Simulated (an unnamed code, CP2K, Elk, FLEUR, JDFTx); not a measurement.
# Fitting the LDA energy curve of MgS

```xyz
2
Lattice="3.6793 0.0000 0.0000 1.8396 3.1864 0.0000 1.8396 1.0621 3.0041" Properties=species:S:1:pos:R:3 pbc="T T T"
S     3.6793    2.1242    1.5021
Mg    0.0000    0.0000    0.0000
```

The cell was scaled at fixed shape and fractions and run with CP2K, GTH_POTENTIALS S GTH-PADE-q6, Mg GTH-PADE-q10; TZVP-MOLOPT-PBE-GTH basis; LDA, k mesh 9 × 9 × 9 on the cell of 2 atoms, fermi-dirac occupations of 0.1 eV, no spin polarisation, no spin-orbit coupling. Energies are those that the program minimises, any entropy of the smearing included.

```tsv
V (Å³/atom)	energy over the lowest row (meV/atom)
16.5529	7.32
16.9051	1.56
17.2573	0.00
17.6095	?
17.9617	6.73
18.3139	14.59
18.6661	25.08
```

Fit the third-order Birch-Murnaghan form, give V0, B0 and B′, and predict the energy left open.

With y = (V0/V)^(2/3), E = E0 + (9 V0 B0/16) [(y - 1)³ B′ + (y - 1)² (6 - 4y)]. Least squares through the rows shown give V0 = 17.2464 Å³/atom, E0 = -0.08 meV, B0 = 78.97 GPa (1 eV/Å³ = 160.218 GPa) and B′ = 4.14, with a largest miss of 0.08 meV, so B0 and B′ are loose. At V = 17.6095 the form with these constants gives 1.74 meV; the run gave 1.76 meV an atom. Other set-ups at this level, from all their volumes (Å³/atom, GPa): Elk, all-electron APW+lo, large basis: V0 16.875, B0 83.22; FLEUR, all-electron, FLAPW: V0 16.863, B0 83.35; JDFTx, PseudoDojo-SR-LDA-0.4.1-standard with smoothed tails: V0 16.892, B0 83.12; the unnamed code, all-electron LAPW, scalar-relativistic: V0 16.873, B0 83.19. Measured volume: 17.6 Å³/atom at 294.15 K (a printed reference work), so the fit lies -2.0 % from it. The runs are for a static lattice.

Wall-clock times with 2 atoms in the input: LDA equation of state in the unnamed code, 9 s on one thread of AMD EPYC 9B45 (Zen 5). Each time covers all that its run computed. The hosts were shared with other jobs. The unnamed code was a development build.
